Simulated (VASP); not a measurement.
The system is Ti2C.

```
Ti C
1.0
     1.54070    0.88952    4.81377
    -1.54070    0.88952    4.81377
     0.00000   -1.77905    4.81377
Ti C
2 1
Cartesian
  0.0000 0.0000 10.8960
  0.0000 0.0000 3.5453
  0.0000 0.0000 7.2207
```

The cell comes from a database or a generator and needn't be the stable form of this composition.

- Program: VASP 6.6.1
- Task: single point
- Functional: LDA
- Potentials or basis: VASP PAW LDA potentials, release 64 (Ti_sv, C)
- Cutoff: 900 eV
- k mesh: 7 × 7 × 7
- Occupations: gaussian, width 0.02 eV
- Spin: no spin polarisation

On this cell: pressure -8.9 GPa; largest force 0.308 eV/Å; band gap on the k mesh none (metal or under the smearing width).

The same run follows on a disturbed copy (grid = ENCUT=900 k=7x7x7 ISMEAR=0 SIGMA=0.02 PREC=Accurate EDIFF=1e-08 LREAL=False ADDGRID=False LASPH=True; atoms moved at random, drawn with an rms of 0.1 Å):

```
Ti C
1.0
     1.54070    0.88952    4.81377
    -1.54070    0.88952    4.81377
     0.00000   -1.77905    4.81377
Ti C
2 1
Cartesian
  -0.0828 0.0920 10.8989
  -0.0908 0.0769 3.4984
  -0.0089 0.0334 7.2832
```

Task: What does the disturbed cell give?

Result: The energy (extrapolated to zero smearing) moves by +37.9 meV/atom; pressure -5.5 GPa; largest force 1.853 eV/Å; band gap on the k mesh none (metal or under the smearing width).

Forces on the atoms (eV/Å):
```
Ti   0.544 -0.462  0.169
Ti   0.757 -0.341  0.877
C   -1.301  0.803 -1.047
```

Stress tensor (GPa, compression positive):
```
-6.48  0.81  0.61
 0.81 -5.96  0.43
 0.61  0.43 -4.01
```

Run times: of two timed runs behind this (LDA single point; inputs of 3 atoms), the shorter took 2.2 min of wall time and the longer 8.4 min, on one MPI rank of AMD EPYC 9R14 (Zen 4). Launch command: `mpirun -np 1 vasp_std > vasp.out`. The hosts were shared, so the times are rough.
